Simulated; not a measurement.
# Ba₂Bi₃: settings compared

Input:

```yaml
crystal:
  lattice:
    - [-2.43938362, 4.04437715, 5.05331991]
    - [2.43938362, -4.04437715, 5.05331991]
    - [2.43938362, 4.04437715, -5.05331991]
  atoms:
    - { symbol: Bi, position: [0.0, 0.0, 0.0] }
    - { symbol: Bi, position: [0.7032, 0.5, 0.2032] }
    - { symbol: Bi, position: [0.2968, 0.5, 0.7968] }
    - { symbol: Ba, position: [0.7245, 0.2245, 0.5] }
    - { symbol: Ba, position: [0.2755, 0.7755, 0.5] }
  symmetry: { tolerance: 0.0003 }
kpoints:
  mp_grid: { grid: [4, 4, 4], shift: [0, 0, 0] }
magnetization:
  spin_polarized: false
scf:
  occupations: { method: fermi_dirac }
hamiltonian:
  pseudopotentials: { kind: paw }
  xc: pbe
basis:
  ecutwfc: 420
output:
  forces: true
  stress: true
  eigenvalues: true
```

Run with:

```bash
dft run input.yaml --threads 1 --pin off --max-ram 2560MiB --backend cpu --events-out ev --progress --plain --runs-dir out
```

Origin of the cell: a database entry, scaled a little.

The smearing width isn't typed, so it takes its default of 0.1 eV.

Output of this run (shortened):

```
SCF iter   1: F=—  HF=-49092.717647 eV  Δρ=1.63e-3  dr2=8.46e-3
SCF iter   2: F=—  HF=-49092.716535 eV  Δρ=1.02e-3  dr2=3.41e-3
SCF iter   3: F=—  HF=-49092.716495 eV  Δρ=2.98e-4  dr2=2.56e-4
SCF iter   4: F=—  HF=-49092.716443 eV  Δρ=1.19e-4  dr2=4.78e-5
SCF iter   5: F=—  HF=-49092.716365 eV  Δρ=3.75e-5  dr2=6.69e-6
SCF iter   6: F=—  HF=-49092.716366 eV  Δρ=9.65e-6  dr2=3.94e-7
SCF iter   7: F=-49092.716366 eV  HF=-49092.716366 eV  Δρ=2.86e-6  dr2=3.20e-8
SCF 1 converged in 7 iterations: F = -49092.716366 eV  dr2 = 3.20e-8
SCF converged after 7 iterations
Free energy (F): -49092.716366 eV
Harris-Foulkes:  -49092.716366 eV  (|F-HF|=5.30e-9)
Internal energy: -49092.643651 eV  (E = F + TS)
E sigma→0 (E₀):  -49092.680008 eV
Entropy (-TS):   -0.072715 eV (-14.543 meV/atom)
Fermi energy:    8.722209 eV
--- Per-component energies (eV) ---
  E_band       = -448.458991
  E_kinetic    = 1245.190938
  E_local      = -5698.662340  (includes V_loc(G=0)·N_el)
  E_nonlocal   = 1789.502052
  E_hartree    = 1924.725143
  E_xc         = -789.197770
  E_vxc        = -703.367233  (∫ρ·V_xc dr)
  E_paw        = -42442.053080  (= ΣΔE_a)
  E_vpaw       = -930.567451  (= ΣTr[D̂ρ^β])
  E_aug_tail   = -0.001316  (compensation charges beyond the density's cutoff)
  E_ewald      = -5122.147278
  E_smearing   = -0.072715  (= −TS)
  Σ components = -49092.716366   (vs F -49092.716366, Δ=0.00e0)
--- Forces (eV/Å), atoms counted from 1 ---
  atom   1  Bi    -0.000000     0.000000     0.000000
  atom   2  Bi    -0.000000     0.067788    -0.000000
  atom   3  Bi     0.000000    -0.067788     0.000000
  atom   4  Ba    -0.000000     0.000000    -0.049471
  atom   5  Ba     0.000000     0.000000     0.049471
  max |Σ_I F_I| component: 1.39e-17 eV/Å
--- Stress (GPa, compression-positive) ---
       -0.200748      -0.000000      -0.000000
       -0.000000      -0.724486      -0.000000
       -0.000000      -0.000000       0.690300
  P = ⅓ Tr σ = -0.0783 GPa (-0.783 kbar)
```

The same input was run again with these changes:

1. `kpoints.mp_grid.grid` [4, 4, 4] → [2, 2, 2]; `scf.occupations.method` fermi_dirac → cold; `scf.occupations.width` default → 0.1
2. `hamiltonian.dispersion` default → d3bj; `scf.convergence.dr2_threshold` default → 1.0e-09
3. `scf.algorithm` default → direct_min; `basis.ecutwfc` 420 → "14.7 Ry"
4. `hamiltonian.dispersion` default → d4; typed moments: none

```
 run        end  SCF iterations  P (GPa)  max force component (eV/Å)  moment (μB)  ΔE(σ→0) (meV/atom)
base  converged               7    -0.08                       0.068            –                   0
   1  converged               7    -0.25                       0.163            –               21.45
   2  converged               9    -1.54                       0.069            –                   –
   3  converged               8     1.23                       0.229            –             5633.19
   4  converged               7    -1.35                       0.070            –                   –
```

Energies are compared only where functional, datasets, charge and starting cell are the same.

Not properties of the system: run 1 (too coarse or loose: `kpoints.mp_grid.grid` = [2, 2, 2]), run 3 (too coarse or loose: `basis.ecutwfc` = "14.7 Ry").

Caveats of the base run: no moments, though an odd count or open d shells may carry them; no spin-orbit coupling, though heavy elements are present; the k mesh is coarse if the cell is a metal.

Run 3: the cutoff lies below the datasets' advice.

The base run ran for 15 s on 1 thread of Arm Neoverse N1, with other jobs on the host, peak memory 0.48 GiB, from the program's own first density.
